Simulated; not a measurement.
# From barrier to diffusion: F in ZnS

These are results of DFT PBE, scalar-relativistic, plane waves, PAW, not measurements. Settings: 420 eV cutoff, 2×2×2 k-mesh, Gaussian smearing of 0.02 eV, no spin polarisation.

Host crystal, relaxed:

```
Zn S
1.0
     3.84407    0.00000    0.00000
    -1.92203    3.32906    0.00000
     0.00000    0.00000    6.30464
Zn S
2 2
Direct
  0.33333 0.66667 0.00027
  0.66667 0.33333 0.50027
  0.33333 0.66667 0.37473
  0.66667 0.33333 0.87473
```

In a supercell of 12 host sites with charge -1, interstitial F hops to an equivalent place, moving 3.15 Å. Climbing-image nudged elastic band at fixed cell; the order of the saddle wasn't checked, and the small cell leaves errors of about a tenth of an eV.

| image | path (Å) | E − E(0) (eV) |
| --- | --- | --- |
| 0 | 0.00 | 0.000 |
| 1 | 0.57 | 0.303 |
| 2 | 1.14 | 0.761 |
| 3 | 1.71 | 0.895 |
| 4 | 2.28 | 0.747 |
| 5 | 2.84 | 0.292 |
| 6 | 3.41 | 0.000 |

Question: What are the barriers forward and back, and what attempt frequency does the shape suggest?

Answer: Forward 0.90 eV, back 0.90 eV, the ends being level. For a sinusoidal profile E_b sin²(πx/l), with the F atom alone moving, ν = (1/l)√(E_b/2m) = 4.8×10¹² s⁻¹, within an order of magnitude of the customary 10¹³ s⁻¹; a true prefactor needs the vibrations at the minimum and at the saddle.

Question: With ν = 10¹³ s⁻¹, give the forward jump rate along this one path, the wait 1/k for that jump, the diffusivity D ≈ l²k and the distance √(Dt) covered in an hour at 300, 600 and 1000 K, taking the host as solid throughout.

Answer: k = ν exp(−E_b/k_BT):
```tsv
T (K)	k (1/s)	wait (s)	D (cm²/s)	√(Dt) in 1 h (nm)
300	9.2×10⁻³	109	9.2×10⁻¹⁸	1.8
600	3.0×10⁵	3.3×10⁻⁶	3.0×10⁻¹⁰	1.0×10⁴
1000	3.1×10⁸	3.2×10⁻⁹	3.1×10⁻⁷	3.3×10⁵
```

D = l²k holds for six equivalent jumps in three dimensions (z l²k/6) and is a scale otherwise. Long-range transport needs a connected net of such jumps, and traps slow it. D is that of an interstitial already there. An error of 0.1 eV in the barrier changes k by a factor of 48 at 300 K and 3.2 at 1000 K.

Cost: 1 run of about 4.5 core-minutes, on Intel Xeon Platinum 8259CL (Skylake/Cascade Lake) (shared hosts).